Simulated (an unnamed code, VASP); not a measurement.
Given: the input of a run of the unnamed code on EuS.

input.yaml

```yaml
crystal:
  lattice:
    - [0.0, 2.9785, 2.9785]
    - [2.9785, 0.0, 2.9785]
    - [2.9785, 2.9785, 0.0]
  atoms:
    - { symbol: Eu, position: [0.0, 0.0, 0.0], spin: 7.0, spin_axis: [4.95, 4.95, 0.0] }
    - { symbol: S, position: [0.5, 0.5, 0.5] }
hamiltonian:
  xc: pbesol
  pseudopotentials: { kind: paw_fr }
magnetization:
  noncollinear: true
  spin_orbit: true
kpoints:
  mp_grid: { grid: [6, 6, 6] }
  band_path:
    path:
      - [[0.0, 0.0, 0.0], [0.5, 0.0, 0.5], [0.5, 0.25, 0.75], [0.375, 0.375, 0.75], [0.0, 0.0, 0.0], [0.5, 0.5, 0.5], [0.625, 0.25, 0.625], [0.5, 0.25, 0.75], [0.5, 0.5, 0.5], [0.375, 0.375, 0.75]]
      - [[0.625, 0.25, 0.625], [0.5, 0.0, 0.5]]
    npoints: 14
scf:
  occupations: { method: fermi_dirac, width: 0.05 }
  n_extra_bands: 6
output:
  forces: true
  stress: true
  eigenvalues: true
  fatbands: true
```

Potentials or basis: unnamed-code PAW.

Run with:

```console
$ dft run input.yaml --threads 2 --pin off --max-ram 5632MiB --backend cpu --events-out ev --progress --plain --runs-dir out
```

**Question.** Translate it to VASP 6.6.1. Potentials there: VASP PAW PBE potentials, release 64 (Eu, S).

**Answer.** As run (the cutoff follows the program's own potentials):

INCAR

```
SYSTEM = EuS
PREC = Accurate ; ENCUT = 520
EDIFF = 1E-6 ; ISMEAR = -1
SIGMA = 0.05 ; LREAL = .FALSE.
LASPH = .TRUE. ; NELM = 100
ALGO = Normal ; ISIF = 2
LWAVE = .FALSE. ; LCHARG = .FALSE.
MAGMOM = 4.95 4.95 0 0 0 0 ; LORBIT = 11
LSORBIT = .TRUE. ; GGA_COMPAT = .FALSE.
LORBMOM = .TRUE. ; LMAXMIX = 6
GGA = PS
```

File KPOINTS:

```
regular mesh
0
G
  6 6 6
  0 0 0
```

File POSCAR:

```
EuS
1.0
    0.0000000000      2.9785000000      2.9785000000
    2.9785000000      0.0000000000      2.9785000000
    2.9785000000      2.9785000000      0.0000000000
Eu S
1 1
Direct
    0.0000000000      0.0000000000      0.0000000000
    0.5000000000      0.5000000000      0.5000000000
```

KPOINTS_OPT

```
path GXWKGLUWLK,UX
15
line-mode
reciprocal
 0.0000000000  0.0000000000  0.0000000000  G
 0.5000000000  0.0000000000  0.5000000000  X

 0.5000000000  0.0000000000  0.5000000000  X
 0.5000000000  0.2500000000  0.7500000000  W

 0.5000000000  0.2500000000  0.7500000000  W
 0.3750000000  0.3750000000  0.7500000000  K

 0.3750000000  0.3750000000  0.7500000000  K
 0.0000000000  0.0000000000  0.0000000000  G

 0.0000000000  0.0000000000  0.0000000000  G
 0.5000000000  0.5000000000  0.5000000000  L

 0.5000000000  0.5000000000  0.5000000000  L
 0.6250000000  0.2500000000  0.6250000000  U

 0.6250000000  0.2500000000  0.6250000000  U
 0.5000000000  0.2500000000  0.7500000000  W

 0.5000000000  0.2500000000  0.7500000000  W
 0.5000000000  0.5000000000  0.5000000000  L

 0.5000000000  0.5000000000  0.5000000000  L
 0.3750000000  0.3750000000  0.7500000000  K

 0.6250000000  0.2500000000  0.6250000000  U
 0.5000000000  0.0000000000  0.5000000000  X
```

Potentials or basis: VASP PAW PBE potentials, release 64 (Eu, S).

Command:

```console
$ cat potpaw_PBE.64/Eu/POTCAR potpaw_PBE.64/S/POTCAR > POTCAR
$ mpirun -np 1 vasp_ncl > vasp.out
```

Both were run:

|  | VASP | unnamed code | unnamed code less VASP |
| --- | --- | --- | --- |
| gap on the k mesh at the Fermi level (eV) | none | none | - |
| pressure (GPa) | -5.9 | -5.8 | +0.16 |
| net moment per atom (μB) | 3.46 | 3.46 | 0.000 |

A gap of «none» marks a metal or a gap that the smearing closes. With one functional, cell and mesh, what is left measures potentials, basis and numerics.

Caveats: a cell with one magnetic atom can't hold antiferromagnetic order, which such compounds often take; without U or exact exchange the f levels are misplaced, which can close gaps and shift moments and volumes; the PAW data sets were made with another functional, which shifts forces and pressure a little (VASP); the PAW data sets come from PBE, with cores solved anew for the run's functional, which leaves a small shift of forces and pressure (unnamed code); the thresholds are loose for stress (unnamed code). The state reached can hang on the start; a lower one may exist.

Run times:

|  | unnamed code | VASP |
| --- | --- | --- |
| wall time | 61 s | not given |
| run on | 2 threads | 1 core |
| processor | Arm Neoverse V1 | AMD EPYC 9R45 (Zen 5) |
| launch command | `dft run input.yaml --threads 2 --pin off --max-ram 5632MiB --backend cpu --events-out ev --progress --plain --runs-dir out` | `mpirun -np 1 vasp_ncl > vasp.out` |

Each time is that of a single run on a host shared with other jobs, which can slow it. A time includes anything else that the run computed. The unnamed code was a development build. These times show the scale of the cost.
